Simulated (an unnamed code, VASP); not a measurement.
# Cross-check of GaN between VASP and the unnamed code

One calculation is typed for both programs; each brings its own data sets. How far apart do they land? The cell is taken from a series of runs on this material, whose earlier steps may have relaxed, scaled, displaced or heated it; both programs get it as it stands.

Main program and level: unnamed code; plane waves, with VASP 6.6.1 beside it; LDA, PBEsol and r2SCAN.

## 1. Starting point

Symmetry: F-43m, No. 216, cubic system. The conventional cell has a = 4.507 Å, b = 4.507 Å, c = 4.507 Å, α = 90.00°, β = 90.00°, γ = 90.00°. Nearest to Ga lie 4 N at 1.95 Å. N has 4 Ga at 1.95 Å nearest. Farther neighbours and most contacts between anions are not listed.

Coordinates:

```
Ga N
1.0
     0.00000    2.25350    2.25350
     2.25350    0.00000    2.25350
     2.25350    2.25350    0.00000
Ga N
1 1
Direct
  0.00000 0.00000 0.00000
  0.75000 0.75000 0.75000
```

## 2. VASP: single point, LDA

A single point takes one fixed geometry, so differences don't come from the geometry; what else differs is listed under the comparison.

Lines of VASP's logs that name or quote its potential files are left out.

INCAR reads:

```
SYSTEM = GaN
PREC = Accurate
ENCUT = 520
EDIFF = 1E-06
NELM = 120
ISMEAR = 0
SIGMA = 0.01
LREAL = .FALSE.
ALGO = Normal
GGA = PW92
NBANDS = 15
LORBIT = 11
LWAVE = .FALSE.
LCHARG = .FALSE.
ISIF = 2
LASPH = .TRUE.
GGA_COMPAT = .FALSE.
EFERMI = MIDGAP
```

POSCAR reads:

```
GaN
1.0
    0.0000000000      2.2535006075      2.2535006075
    2.2535006075      0.0000000000      2.2535006075
    2.2535006075      2.2535006075      0.0000000000
Ga N
1 1
Direct
    0.0000000000      0.0000000000      0.0000000000
    0.7500000000      0.7500000000      0.7500000000
```

KPOINTS reads:

```
Automatic mesh
0
Gamma
9 9 9
0 0 0
```

Potentials, in the order of the species: Ga_d and N (LDA family, release 64).

Run with:

```
$ mpirun -np 1 vasp_std
```

Numbers of over 12 decimals in the logs are rounded to 6 here.

The program printed:

```text
[banner, memory and clock lines left out]
running    1 mpi-ranks, on    1 nodes
 distrk:  each k-point on    1 cores,    1 groups
 distr:  one band on    1 cores,    1 groups

 POSCAR found type information on POSCAR GaN
 POSCAR found :  2 types and       2 ions
|                                                                             |
|               ----> ADVICE to this user running VASP <----                  |
|                                                                             |
|     You enforced a specific xc type in the INCAR file but a different       |
|     [... a line on the potential file left out ...]
|     I HOPE YOU KNOW WHAT YOU ARE DOING!                                     |
|                                                                             |

 LDA part: xc-table for (Slater(with rela. corr.)+PW92), standard interpolation
 POSCAR, INCAR and KPOINTS ok, starting setup
 FFT: planning ... GRIDC
 FFT: planning ... GRID_SOFT
 FFT: planning ... GRID
 WAVECAR not read
 entering main loop
       N       E                     dE             d eps       ncg     rms          rms(c)
DAV:   1     0.781729923245E+02    0.78173E+02   -0.93238E+03  1193   0.211E+03
DAV:   2    -0.105186441615E+02   -0.88692E+02   -0.83769E+02  1190   0.333E+02
DAV:   3    -0.159006049011E+02   -0.53820E+01   -0.53599E+01  1155   0.704E+01
DAV:   4    -0.159609884377E+02   -0.60384E-01   -0.60371E-01  1297   0.788E+00
DAV:   5    -0.159618376197E+02   -0.84918E-03   -0.84918E-03  1253   0.884E-01    0.750E+00
DAV:   6    -0.139979573346E+02    0.19639E+01   -0.52641E+00  1575   0.429E+01    0.269E+00
DAV:   7    -0.139677542139E+02    0.30203E-01   -0.25566E-01  1184   0.654E+00    0.168E+00
DAV:   8    -0.139434888128E+02    0.24265E-01   -0.77440E-02  1190   0.294E+00    0.745E-01
DAV:   9    -0.139398544201E+02    0.36344E-02   -0.11914E-02  1398   0.228E+00    0.233E-01
DAV:  10    -0.139400187667E+02   -0.16435E-03   -0.14695E-03  1373   0.520E-01    0.117E-01
DAV:  11    -0.139399201808E+02    0.98586E-04   -0.30384E-04  1625   0.333E-01    0.247E-02
DAV:  12    -0.139399221089E+02   -0.19281E-05   -0.20032E-05  1176   0.463E-02    0.817E-03
DAV:  13    -0.139399219750E+02    0.13394E-06   -0.60887E-07   847   0.130E-02
   1 F= -.13939922E+02 E0= -.13939922E+02  d E =0.000000E+00
```

From OUTCAR (step 2):

```text
ion  position               nearest neighbor table
   1  0.000  0.000  0.000-   2 1.95   2 1.95   2 1.95   2 1.95
   2  0.750  0.750  0.750-   1 1.95   1 1.95   1 1.95   1 1.95

  LATTYP: Found a face centered cubic cell.
 ALAT       =     4.5070012150

 Subroutine GETGRP returns: Found 24 space group operations
 (whereof 24 operations were pure point group operations)

The static configuration has the point symmetry T_d .

 Found     35 irreducible k-points:

   k-points           NKPTS =     35   k-points in BZ     NKDIM =     35   number of bands    NBANDS=     15

   dimension x,y,z NGX =    24 NGY =   24 NGZ =   24
   dimension x,y,z NGXF=    48 NGYF=   48 NGZF=   48

   ENCUT  =  520.0 eV  38.22 Ry    6.18 a.u.   5.93  5.93  5.93*2*pi/ulx,y,z

   NELECT =      18.0000    total number of electrons

 k-points in reciprocal lattice and weights: Automatic mesh
   0.00000000  0.00000000  0.00000000       0.001
   0.11111111  0.00000000  0.00000000       0.011
   0.22222222  0.00000000  0.00000000       0.011
   0.33333333  0.00000000  0.00000000       0.011
   0.44444444  0.00000000  0.00000000       0.011
   0.11111111  0.11111111  0.00000000       0.008
   0.22222222  0.11111111  0.00000000       0.033
   0.33333333  0.11111111  0.00000000       0.033
   0.44444444  0.11111111  0.00000000       0.033
[...]
-0.33333333  0.44444444  0.11111111       0.033
  -0.33333333  0.44444444  0.22222222       0.033

 average (electrostatic) potential at core
       1 -64.7654       2 -62.0097

 E-fermi :   5.9052

 k-point     1 :       0.0000    0.0000    0.0000
  band No.  band energies     occupation
    ...
      5      -8.2091      2.00000
      6      -8.2091      2.00000
      7       5.0302      2.00000
      8       5.0302      2.00000
      9       5.0302      2.00000
     10       6.7803      0.00000
     11      15.1447      0.00000
     12      15.1447      0.00000
     13      15.1447      0.00000
     14      22.3452      0.00000
    ...

 k-point     2 :       0.1111    0.0000    0.0000
  band No.  band energies     occupation
    ...
      5      -8.2106      2.00000
      6      -8.2106      2.00000
      7       3.7530      2.00000
      8       4.8983      2.00000
      9       4.8983      2.00000
     10       7.7441      0.00000
     11      14.5559      0.00000
     12      15.3417      0.00000
     13      15.3417      0.00000
     14      22.2602      0.00000
    ...

 k-point     3 :       0.2222    0.0000    0.0000
  band No.  band energies     occupation
    ...
      5      -8.2075      2.00000
      6      -8.2075      2.00000
      7       1.6980      2.00000
      8       4.5884      2.00000
      9       4.5884      2.00000
     10       8.8523      0.00000
     11      13.7594      0.00000
     12      15.6064      0.00000
     13      15.6064      0.00000
     14      21.0717      0.00000
    ...

  Total       -0.8135470     -0.8135470     -0.8135470      0.0000000      0.0000000      0.0000000
  in kB      -56.9495336    -56.9495336    -56.9495336      0.0000000      0.0000000      0.0000000
  external PRESSURE =     -56.9495336 kB  Pullay stress =       0.0000000 kB

  energy-cutoff  :      520.00
  volume of cell :       22.89
      direct lattice vectors                 reciprocal lattice vectors
     0.000000000  2.253500607  2.253500607    -0.221877020  0.221877020  0.221877020
     2.253500607  0.000000000  2.253500607     0.221877020 -0.221877020  0.221877020
     2.253500607  2.253500607  0.000000000     0.221877020  0.221877020 -0.221877020

 POSITION                                       TOTAL-FORCE (eV/Angst)
 -----------------------------------------------------------------------------------
      0.00000      0.00000      0.00000        -0.000000      0.000000     -0.000000
      3.38025      3.38025      3.38025         0.000000     -0.000000      0.000000
 -----------------------------------------------------------------------------------
    total drift:                               -0.000002     -0.000002     -0.000002

  FREE ENERGIE OF THE ION-ELECTRON SYSTEM (eV)
  ---------------------------------------------------
  free  energy   TOTEN  =       -13.9399219750 eV

  energy  without entropy=      -13.9399219750  energy(sigma->0) =      -13.93992197

 total charge
# of ion       s       p       d       tot
------------------------------------------
    1        0.799   0.909  10.176  11.884
    2        1.210   2.484   0.000   3.694
--------------------------------------------------
tot          2.009   3.394  10.176  15.578

[... 3 further parts left out ...]
```

The run ends at a pressure of -5.69 GPa.

## 3. The unnamed code: single point, LDA

The unnamed code runs on its PAW soft_1 files.

The same cell, functional (in two slightly different forms) and mesh now go to the unnamed code, which takes its cutoff from its data sets.

input.yaml reads:

```yaml
crystal:
  lattice:
    - [0.0, 2.2535006075, 2.2535006075]
    - [2.2535006075, 0.0, 2.2535006075]
    - [2.2535006075, 2.2535006075, 0.0]
  atoms:
    - { symbol: Ga, position: [0.0, 0.0, 0.0] }
    - { symbol: "N", position: [0.75, 0.75, 0.75] }
kpoints:
  mp_grid: { grid: [9, 9, 9] }
  band_path:
    path:
      - [[0.0, 0.0, 0.0], [0.5, 0.0, 0.5], [0.5, 0.25, 0.75], [0.375, 0.375, 0.75], [0.0, 0.0, 0.0], [0.5, 0.5, 0.5], [0.625, 0.25, 0.625], [0.5, 0.25, 0.75], [0.5, 0.5, 0.5], [0.375, 0.375, 0.75]]
      - [[0.625, 0.25, 0.625], [0.5, 0.0, 0.5]]
    npoints: 6
scf:
  occupations: { method: fixed }
  n_extra_bands: 6
hamiltonian:
  xc: lda
  pseudopotentials: { kind: paw, paw: { folder: soft_1 }, xc_functional: pbe }
output:
  optics:
    e_range: [0, 14]
    de: 0.025
    sigma: 0.1
    nscf_kmesh: { grid: [14, 14, 14] }
    kdotp_interpolation: "on"
    bands: { spectra_wanted_up_to: 14 }
  write_bands: true
```

Run with:

```
$ dft run input.yaml --threads 4 --pin off --max-ram 8192MiB --backend cpu --events-out ev --progress --plain --runs-dir out
```

The program printed:

```text
scf.n_extra_bands = 6 over 9 filled bands (N_el = 18.0): the run solves 15 bands
Engine: dft, aarch64-unknown-linux-gnu
Pseudopotentials: kind: paw
Pseudopotential: Ga, paw, valence charge 13, recommended cutoff 420 eV (normal), soft_1/Ga.paw
Pseudopotential: N, paw, valence charge 5, recommended cutoff 420 eV (normal), soft_1/N.paw
Functional definition: SPW92
  exchange = slater_x
  correlation = pw_c
Crystal: 2 atoms, lattice volume = 22.888 Å³
Basis set: ecut = 420 eV, 459 PW (Γ)
Bands: 15, of which v1, the nominal top of the filled ones, is band 9 counted from 1 (8 counted from 0)
Symmetry: 24 space group operations
Space group: F-43m (ITA 216), of the structure as read, at distance tolerance 2.8e-5 Å
k-points: 35 of 729 (time reversal used)
Non-local potential: Ga, projectors of the file, l = 0: 2, l = 1: 2, l = 2: 3, l = 3: 1
Non-local potential: N, projectors of the file, l = 0: 2, l = 1: 2, l = 2: 1
PAW form: soft (Blöchl's): semilocal exchange-correlation on the pseudo side does not see the compensation charge
PAW frozen core: Ga, regenerated for the run's functional, and the local potential with it (the file was generated under x = pbe(κ = 0.804, μ = 0.219515), c = pbe(β = 0.066725))
PAW frozen core: N, regenerated for the run's functional, and the local potential with it (the file was generated under x = pbe(κ = 0.804, μ = 0.219515), c = pbe(β = 0.066725))
PAW one-centre angular grid: Ga, 590 points (default); XC on 64 Gauss nodes
PAW one-centre angular grid: N, 110 points (default); XC on 64 Gauss nodes
Initial density: superposition of atomic densities (chi_scale 0.1, normalization cell, long waves kept (reshape's long-wave potential 0.00 eV rms))
Initial wavefunctions: pseudopotential atomic-orbital guess
Functional: x = slater, c = lda
SCF iter   1: F=—  HF=-4082.668781 eV  |F-HF|=—  |Δ(HF+E_count)|=         —  Δρ=1.02e-1  dr2=2.07e0  ethr=3.10e-3  ⟨swp⟩=4.0  Hψ=2203  notcnv=0  defer=125
preconditioner: auto → none  [insulator: Δε(μ)=2.583 eV  Ē_g=21.893 eV  n_scr=8 (ndim 8)  ℏωp=32.9 eV  f_vac=0.000  ε∞_Penn≈3.3]
SCF iter   2: F=—  HF=-4082.199878 eV  |F-HF|=—  |Δ(HF+E_count)|=   4.69e-1  Δρ=5.75e-2  dr2=4.73e-1  ethr=3.10e-3  ⟨swp⟩=2.3  Hψ=1092  notcnv=0  defer=89
SCF iter   3: F=—  HF=-4082.083473 eV  |F-HF|=—  |Δ(HF+E_count)|=   1.16e-1  Δρ=1.87e-2  dr2=4.15e-2  ethr=2.63e-3  ⟨swp⟩=2.1  Hψ=671  notcnv=0  defer=138
SCF iter   4: F=—  HF=-4082.074038 eV  |F-HF|=—  |Δ(HF+E_count)|=   9.44e-3  Δρ=7.76e-3  dr2=5.93e-3  ethr=2.31e-4  ⟨swp⟩=2.2  Hψ=927  notcnv=0  defer=138
SCF iter   5: F=—  HF=-4082.071265 eV  |F-HF|=—  |Δ(HF+E_count)|=   2.77e-3  Δρ=9.49e-4  dr2=6.09e-5  ethr=3.30e-5  ⟨swp⟩=2.0  Hψ=837  notcnv=0  defer=138
SCF iter   6: F=—  HF=-4082.071247 eV  |F-HF|=—  |Δ(HF+E_count)|=   1.83e-5  Δρ=1.25e-4  dr2=1.72e-6  ethr=3.38e-7  ⟨swp⟩=2.0  Hψ=704  notcnv=0  defer=99
SCF iter   7: F=—  HF=-4082.071246 eV  |F-HF|=—  |Δ(HF+E_count)|=   1.22e-6  Δρ=1.48e-5  dr2=2.36e-8  ethr=9.55e-9  ⟨swp⟩=2.6  Hψ=815  notcnv=0  defer=51
SCF iter   8: F=—  HF=-4082.071246 eV  |F-HF|=—  |Δ(HF+E_count)|=   3.71e-9  Δρ=7.41e-7  dr2=9.97e-11  ethr=1.31e-10  ⟨swp⟩=2.1  Hψ=587  notcnv=0  defer=51
SCF iter   9: F=-4082.071246 eV  HF=-4082.071246 eV  |F-HF|=4.55e-13  |Δ(HF+E_count)|=  1.14e-11  Δρ=1.10e-7  dr2=1.57e-12  ethr=1.00e-12  ⟨swp⟩=8.0  Hψ=2108  notcnv=0
SCF 1 converged in 9 iterations: F = -4082.071246 eV  dr2 = 1.57e-12
  greatest PAW one-centre occupation: 0.996 electrons in one spin orbital (limit 2), on the Ga atom at site 0 (counted from 0), in its partial waves of l = 2
NSCF: frozen V_eff on 62 k-points
NSCF: frozen V_eff on 104 k-points
[...]
output.optics: what the bands over the 18 summed would add to eps1, eps2 and the energy-loss function is held between a lower and an upper bound (7 Lanczos steps). eps1, eps2 and their loss function (loss_summed_bands) are given on every row as the summed bands alone make them. Along an axis, on a row where the two bounds hold the loss function to about 1 % of the greater of itself and 0.5 % of |1/eps|, its cell (loss_completed) is given, with the completed eps1 and eps2 that it is formed of (a cell that is left empty reads nan in the table and null in the record). The two bounds hold it so along every axis on all 561 rows up to 14.000 eV. [rest of the remark cut]
SCF converged after 9 iterations
Free energy (F): -4082.071246 eV
Harris-Foulkes:  -4082.071246 eV  (|F-HF|=4.55e-13)
Internal energy: -4082.071246 eV  (E = F + TS)
E sigma→0 (E₀):  -4082.071246 eV
Fermi energy:    9.268257 eV
--- Per-component energies (eV) ---
  E_band       = -13.279725
  E_kinetic    = 240.319645
  E_local      = -1417.499174  (includes V_loc(G=0)·N_el)
  E_nonlocal   = -51.957805
  E_hartree    = 893.125077
  E_xc         = -121.312898
  E_vxc        = -130.754511  (∫ρ·V_xc dr)
  E_paw        = -2039.120417  (= ΣΔE_a)
  E_vpaw       = -439.638807  (= ΣTr[D̂ρ^β])
  E_aug_tail   = 0.000756  (compensation charges beyond the density's cutoff)
  E_ewald      = -1587.434954
  E_core_change = 1.808525  (= ΣΔE_core)
  E_smearing   = -0.000000  (= −TS)
  E_closure    = -0.000000  (closes the sum)
  Σ components = -4082.071246   (vs F -4082.071246, Δ=0.00e0)
--- Band table (eV; the first three rows and the last of 35) ---
  k-point 0: bands = [... 5 lower, -3.9989, 9.2683, 9.2683, 9.2683, 11.0044, 19.3935, 19.3935, 19.3935, ... 2 higher]
  k-point 1: bands = [... 5 lower, -4.0003, 7.9880, 9.1366, 9.1366, 11.9713, 18.7988, 19.5900, 19.5900, ... 2 higher]
  k-point 2: bands = [... 5 lower, -3.9973, 5.9324, 8.8263, 8.8263, 13.0800, 17.9966, 19.8517, 19.8517, ... 2 higher]
  k-point 34: bands = [... 5 lower, -1.9205, 3.4583, 5.3301, 6.1132, 15.3416, 17.3068, 19.1181, 20.7307, ... 2 higher]
```

Wall time 5.4 s (4 threads of Arm Neoverse V1, shared host); peak memory 0.49 GiB.

Reading the cycles: dr2 is the Hartree energy of the density residual (eV), the measure of convergence; HF is the Harris–Foulkes estimate of the energy, which meets the free energy F at convergence.

## 4. Side by side

Known differences besides the potentials themselves: fixed occupations in the unnamed code, narrow Gaussian smearing in VASP; the cutoff is 420 eV in the unnamed code and 520 eV in VASP; VASP's log shows a relativistic correction to its local exchange, the unnamed code's none. Total energies have different zeros and are not compared.

Compared:

```
              quantity  unnamed  VASP  difference
gap on the k mesh (eV)   1.736  1.750      -0.014
```

A gap on the mesh is an upper bound, since the band edges may lie between its points.

## 5. The unnamed code: single point, PBEsol

With cell and atoms fixed, the geometry can't cause a difference; cores, projectors, grids and the points listed under the comparison can. The cell compared in this pair holds 22.76 Å³, against 22.89 Å³ for the pair before.

The cell is taken from a series of runs on this material, whose earlier steps may have relaxed, scaled, displaced or heated it; both programs get it as it stands.

input.yaml: that of step 3 with these lines changed.

```diff
@@ -2,5 +2,5 @@
   lattice:
-    - [0.0, 2.2535006075, 2.2535006075]
-    - [2.2535006075, 0.0, 2.2535006075]
-    - [2.2535006075, 2.2535006075, 0.0]
+    - [0.0, 2.2491883003, 2.2491883003]
+    - [2.2491883003, 0.0, 2.2491883003]
+    - [2.2491883003, 2.2491883003, 0.0]
   atoms:
@@ -19,3 +19,3 @@
 hamiltonian:
-  xc: lda
+  xc: pbesol
   pseudopotentials: { kind: paw, paw: { folder: soft_1 }, xc_functional: pbe }
```

The program printed:

```text
[...]
Crystal: 2 atoms, lattice volume = 22.757 Å³
Basis set: ecut = 420 eV, 459 PW (Γ)
Bands: 15, of which v1, the nominal top of the filled ones, is band 9 counted from 1 (8 counted from 0)
Symmetry: 24 space group operations
[...]
k-points: 35 of 729 (time reversal used)
[...]
--- Band table (eV; the first three rows and the last of 35) ---
  k-point 0: bands = [... 5 lower, -3.5722, 9.5852, 9.5852, 9.5852, 11.2888, 19.8296, 19.8296, 19.8296, ... 2 higher]
  k-point 1: bands = [... 5 lower, -3.5737, 8.2861, 9.4529, 9.4529, 12.2794, 19.2312, 20.0284, 20.0284, ... 2 higher]
  k-point 2: bands = [... 5 lower, -3.5707, 6.2205, 9.1410, 9.1410, 13.4132, 18.4145, 20.2849, 20.2849, ... 2 higher]
  k-point 34: bands = [... 5 lower, -1.6437, 3.7827, 5.6153, 6.4031, 15.6616, 17.7936, 19.4874, 21.1190, ... 2 higher]
[key lines of the parts left out:]
SCF converged after 9 iterations
Free energy (F): -4122.838165 eV
Fermi energy:    9.585203 eV
```

Elapsed: 5.5 s, on 4 threads of Arm Neoverse V1, shared host; peak memory 0.45 GiB.

## 6. VASP: single point, PBEsol

The same cell, functional and mesh now go to VASP, with its own data sets.

INCAR: that of step 2 with these lines changed.

```diff
@@ -9,3 +9,3 @@
 ALGO = Normal
-GGA = PW92
+GGA = PS
 NBANDS = 15
```

POSCAR reads:

```
GaN
1.0
    0.0000000000      2.2491883003      2.2491883003
    2.2491883003      0.0000000000      2.2491883003
    2.2491883003      2.2491883003      0.0000000000
Ga N
1 1
Direct
    0.0000000000      0.0000000000      0.0000000000
    0.7500000000      0.7500000000      0.7500000000
```

KPOINTS is that of step 2.

The projector-augmented-wave data sets are Ga_d and N (PBE family, release 64).

Run with:

```
$ mpirun -np 1 vasp_std
```

The program printed:

```text
[banner, memory and clock lines left out]
running    1 mpi-ranks, on    1 nodes
[...]
[... a notice as in an earlier step ...]

 LDA part: xc-table for (Slater+PW92), standard interpolation
 POSCAR, INCAR and KPOINTS ok, starting setup
[...]
entering main loop
       N       E                     dE             d eps       ncg     rms          rms(c)
DAV:   1     0.779553513858E+02    0.77955E+02   -0.97152E+03  1201   0.218E+03
DAV:   2    -0.927876881051E+01   -0.87234E+02   -0.81781E+02  1218   0.333E+02
DAV:   3    -0.148686112909E+02   -0.55898E+01   -0.55679E+01  1197   0.728E+01
DAV:   4    -0.149377533080E+02   -0.69142E-01   -0.69134E-01  1289   0.865E+00
[...]
DAV:  11    -0.131223632890E+02    0.41596E-04   -0.14742E-04  1575   0.200E-01    0.462E-03
DAV:  12    -0.131223653349E+02   -0.20458E-05   -0.13622E-05  1246   0.433E-02    0.310E-03
DAV:  13    -0.131223653005E+02    0.34411E-07   -0.38959E-07   784   0.779E-03
   1 F= -.13122365E+02 E0= -.13122365E+02  d E =0.000000E+00
```

OUTCAR, selected parts (step 6):

```text
  Total       -0.0359105     -0.0359105     -0.0359105     -0.0000000     -0.0000000     -0.0000000
  in kB       -2.5282779     -2.5282779     -2.5282779     -0.0000000     -0.0000000     -0.0000000
  external PRESSURE =      -2.5282779 kB  Pullay stress =       0.0000000 kB

 POSITION                                       TOTAL-FORCE (eV/Angst)
 -----------------------------------------------------------------------------------
      0.00000      0.00000      0.00000        -0.000000     -0.000000     -0.000000
      3.37378      3.37378      3.37378         0.000000      0.000000      0.000000
 -----------------------------------------------------------------------------------
    total drift:                               -0.000002     -0.000002     -0.000002

  FREE ENERGIE OF THE ION-ELECTRON SYSTEM (eV)
  ---------------------------------------------------
  free  energy   TOTEN  =       -13.1223653005 eV

  energy  without entropy=      -13.1223653005  energy(sigma->0) =      -13.12236530

[... 1 part as in an earlier step ...]

[... 2 further parts left out ...]
[key lines of the parts left out:]
E-fermi :   6.0721
```

The run ends at a pressure of -0.25 GPa.

## 7. Differences

What differs besides the data sets and the points named for the pairs above, as far as they apply: the unnamed code makes its cores anew for this functional, VASP keeps those of its PBE data sets. Total energies have different zeros and are not compared.

Compared:

```
              quantity  unnamed  VASP  difference
gap on the k mesh (eV)   1.704  1.720      -0.016
```

A gap on the mesh is an upper bound, since the band edges may lie between its points.

[end of part 1 of 2]

[Lines on the potential files, build, host, timing and source positions are cut from VASP's logs without a mark.]

[Logs are printed without paths, hosts, clocks, repeated set-up lines and the standing remarks that a program may print on its own settings, such as how far it seeks lower states.]

[Hosts, paths, dates, database ids (printed as entryN), source tags and the programs' standing remarks are cut or masked in the printed files.]

[VASP runs that did not converge can be left out without a line of their own.]
